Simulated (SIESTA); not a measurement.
The system is LiBr.

```
Br Li
1.0
     0.00000    2.75065    2.75065
     2.75065    0.00000    2.75065
     2.75065    2.75065    0.00000
Br Li
1 1
Direct
  0.50000 0.50000 0.50000
  0.00000 0.00000 0.00000
```

Base run:

| Item | Value |
| --- | --- |
| Program | SIESTA 5.4.2 |
| Functional | PBEsol |
| Potentials or basis | PseudoDojo 0.4 standard (PBEsol files) |
| Basis | DZP (energy shift 0.003 Ry; two zetas on semicore shells) |
| Grid cutoff | 800 Ry |
| Energy shift | 0.003 Ry |
| k mesh | 8 × 8 × 8 |
| Occupations | fermi-dirac, width 0.05 eV |
| Spin | no spin polarisation |

Its results: band gap on the k mesh 4.99 eV, direct; pressure -1.0 GPa.

Task: The run is repeated on the same cell with these changes: functional from PBEsol to LDA; potentials or basis from PseudoDojo 0.4 standard (PBEsol files) to PseudoDojo 0.4 standard (LDA files). What comes out?

Result: Band gap on the k mesh 4.86 eV, direct; pressure -2.5 GPa.

Caveats: the basis of atomic orbitals isn't converged, which shifts pressures, moduli and gaps.

Wall-clock times with 2 atoms in the input: LDA band structure, 18 s; PBEsol band structure, 19 s. They ran on one thread of Intel Xeon 6975P-C (Granite Rapids). Launch command of the longer: `siesta LiBr.fdf > LiBr.out 2>&1`. Each time covers all that its run computed. The hosts were shared, so the times are rough.
